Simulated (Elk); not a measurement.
Set up this calculation in Elk 11.2.3 (patched build), as the native input.

```
Task                                      : band structure
Functional                                : TB-mBJ
Potentials or basis                       : APW+lo
rgkmax                                    : 8
k mesh                                    : 10 × 10 × 3
Occupations                               : fermi-dirac, width 0.05 eV
Spin                                      : no spin polarisation
Band path                                 : G-M-K-G-A-L-H-A
Local orbitals added to the species files : ["S d"]
tasks                                     : [0, 21]
Muffin-tin radii                          : Mo 2.3, S 1.95 bohr
gmaxvr                                    : 14
lmaxapw                                   : 10
lmaxo                                     : 10
nrmtscf                                   : 1.5
nempty                                    : 8
epsengy                                   : 1e-05
maxscl                                    : 120
mixtype                                   : 1
beta0                                     : 0.15
metagga                                   : yes
```

Crystal: MoS2.

```
Mo S
1.0
     3.16900    0.00000    0.00000
    -1.58450    2.74443    0.00000
     0.00000    0.00000   12.32400
Mo S
2 4
Direct
  0.66667 0.33333 0.75000
  0.33333 0.66667 0.25000
  0.66667 0.33333 0.37700
  0.33333 0.66667 0.87700
  0.66667 0.33333 0.12300
  0.33333 0.66667 0.62300
```

One way to write it, as run:

elk.in

```
tasks
  0
  21

xctype
  100 208 12

rgkmax
  8.0

gmaxvr
  14.0

lmaxapw
  10

lmaxo
  10

nrmtscf
  1.5

nempty
  8

epsengy
  1e-05

maxscl
  120

stype
  3

swidth
  0.001837466

mixtype
  1

beta0
  0.15

metagga
  .true.

plot1d
  8 80
  0.0 0.0 0.0
  0.5 0.0 0.0
  0.3333333333 0.3333333333 0.0
  0.0 0.0 0.0
  0.0 0.0 0.5
  0.5 0.0 0.5
  0.3333333333 0.3333333333 0.5
  0.0 0.0 0.5

sppath
  './'

avec
  5.98854208894 0.00000000000 0.00000000000
  -2.99427104447 5.18622958067 0.00000000000
  0.00000000000 0.00000000000 23.28898475989

atoms
  2
  'Mo.in'
  2
  0.6666666667 0.3333333333 0.7500000000   0.000 0.000 0.000
  0.3333333333 0.6666666667 0.2500000000   0.000 0.000 0.000
  'S.in'
  4
  0.6666666667 0.3333333333 0.3770000000   0.000 0.000 0.000
  0.3333333333 0.6666666667 0.8770000000   0.000 0.000 0.000
  0.6666666667 0.3333333333 0.1230000000   0.000 0.000 0.000
  0.3333333333 0.6666666667 0.6230000000   0.000 0.000 0.000

ngridk
  10 10 3
```

Mo.in

```
 'Mo'                                       : spsymb
 'molybdenum'                               : spname
  -42.0000                                  : spzn
   174887.9214                              : spmass
  0.308607E-06    2.3000    48.6428    600    : rminsp, rmt, rmaxsp, nrmt
  15                                        : nstsp
   1   0   1   2.00000  T                   : nsp, lsp, ksp, occsp, spcore
   2   0   1   2.00000  T
   2   1   1   2.00000  T
   2   1   2   4.00000  T
   3   0   1   2.00000  T
   3   1   1   2.00000  T
   3   1   2   4.00000  T
   3   2   2   4.00000  T
   3   2   3   6.00000  T
   4   0   1   2.00000  F
   4   1   1   2.00000  F
   4   1   2   4.00000  F
   4   2   2   3.00000  F
   4   2   3   2.00000  F
   5   0   1   1.00000  F
   1                                        : apword
    0.1500   0  F                           : apwe0, apwdm, apwve
   0                                        : nlx
   6                                        : nlorb
   0   2                                    : lorbl, lorbord
    0.1500   0  F                           : lorbe0, lorbdm, lorbve
    0.1500   1  F
   1   2                                    : lorbl, lorbord
    0.1500   0  F                           : lorbe0, lorbdm, lorbve
    0.1500   1  F
   2   2                                    : lorbl, lorbord
    0.1500   0  F                           : lorbe0, lorbdm, lorbve
    0.1500   1  F
   0   2                                    : lorbl, lorbord
    0.1500   0  F                           : lorbe0, lorbdm, lorbve
   -2.3643   0  T
   1   2                                    : lorbl, lorbord
    0.1500   0  F                           : lorbe0, lorbdm, lorbve
   -1.3863   0  T
   2   2                                    : lorbl, lorbord
    0.1500   0  F                           : lorbe0, lorbdm, lorbve
   -0.1404   0  T
```

S.in

```
 'S'                                        : spsymb
 'sulphur'                                  : spname
  -16.0000                                  : spzn
   58450.91931                              : spmass
  0.500000E-06    1.9500    35.5775    400    : rminsp, rmt, rmaxsp, nrmt
   7                                        : nstsp
   1   0   1   2.00000  T                   : nsp, lsp, ksp, occsp, spcore
   2   0   1   2.00000  T
   2   1   1   2.00000  T
   2   1   2   4.00000  T
   3   0   1   2.00000  F
   3   1   1   2.00000  F
   3   1   2   2.00000  F
   1                                        : apword
    0.1500   0  F                           : apwe0, apwdm, apwve
   0                                        : nlx
  4    : nlorb
   0   2                                    : lorbl, lorbord
    0.1500   0  F                           : lorbe0, lorbdm, lorbve
    0.1500   1  F
   1   2                                    : lorbl, lorbord
    0.1500   0  F                           : lorbe0, lorbdm, lorbve
    0.1500   1  F
   0   2                                    : lorbl, lorbord
    0.1500   0  F                           : lorbe0, lorbdm, lorbve
   -0.6346   0  T
   2   2
    0.3000   0  F
    0.3000   1  F
```

Potentials or basis: APW+lo.

The run is started by

```bash
$ OMP_NUM_THREADS=8 elk
```

It gave:

```
Band gap on the k mesh  : 1.15 eV, indirect (least direct gap 1.88 eV)
Band gap along the path : 1.12 eV, indirect (least direct gap 1.67 eV)
```

Caveat: this is a model potential without an energy functional, so only levels have meaning; some core charge leaks from the spheres.

It took 7.1 min on 8 threads of Arm Neoverse V2, with other jobs on the host, peak memory 2.2 GiB.
